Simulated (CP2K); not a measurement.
Runs of CP2K 2026.2 on Fe. The typed cell holds 2 atoms: a = 2.415 Å, b = 2.647 Å, c = 4.273 Å, α = 89.96°, β = 89.90°, γ = 63.01°. This isn't the form of Fe at room conditions, which is bcc.

| task | level | potentials or basis | cell | smearing | EPS_DEFAULT | NGRIDS | potentials | MULTIPLICITY of the start | ADDED_MOS | pressure (GPa) | moment (μB) | largest force (eV/Å) |
| --- | --- | --- | --- | --- | --- | --- | --- | --- | --- | --- | --- | --- |
| band structure | LDA | GTH_POTENTIALS Fe GTH-PADE-q16; TZVP-MOLOPT-PBE-GTH basis | as given | fermi-dirac 0.01 eV | 1.0E-9 | 4 | Fe GTH-PADE-q16 of GTH_POTENTIALS | 7 | [16, 22] | (a) | 5.23 | 0.11 |
| single point | PBEsol | POTENTIAL_UZH Fe GTH-PBE-q16; TZVP-MOLOPT-PBE-GTH basis | as given | fermi-dirac 0.05 eV | 1.0E-10 | 4 | Fe GTH-PBE-q16 of POTENTIAL_UZH | 7 | [16, 22] | -7.9 | 5.28 | 0.07 |
| band structure | PBEsol | POTENTIAL_UZH Fe GTH-PBE-q16; TZVP-MOLOPT-PBE-GTH basis | as given | fermi-dirac 0.05 eV | 1.0E-10 | 5 | Fe GTH-PBE-q16 of POTENTIAL_UZH | 7 | [16, 22] | -7.9 | 5.28 | 0.07 |
| single point | PBEsol | POTENTIAL_UZH Fe GTH-PBE-q16; TZVP-MOLOPT-PBE-GTH basis | as given | fermi-dirac 0.05 eV | 1.0E-10 | 4 | Fe GTH-PBE-q16 of POTENTIAL_UZH | 11 | [16, 26] | -7.9 | 5.28 | 0.07 |
| single point | PBEsol | POTENTIAL_UZH Fe GTH-PBE-q16; TZVP-MOLOPT-PBE-GTH basis | atoms moved at random, drawn with an rms of 0.05 Å | fermi-dirac 0.05 eV | 1.0E-10 | 5 | Fe GTH-PBE-q16 of POTENTIAL_UZH | 7 | [16, 22] | -8.0 | 5.28 | 0.26 |

Alike in all rows: spin collinear, ferromagnetic start; k mesh 12 × 11 × 6.

Task: Estimate the missing entries.

Result: (a) -15.7.

Caveats: the basis of atomic orbitals isn't converged, which shifts pressures, moduli and gaps; the potentials were made for another functional, which shifts forces and pressure (some runs).

Wall time of the runs with 2 atoms in the input: LDA band structure, 4.8 min; PBEsol band structure, 5.2 min; PBEsol single point (3 runs), 5.4 to 6.1 min each. They ran on one thread of Arm Neoverse V2. Launch command of the longest: `OMP_NUM_THREADS=1 cp2k.psmp -i fe_scf.inp -o fe_scf.out`. This isn't a like-for-like benchmark. The hosts were shared with other jobs.
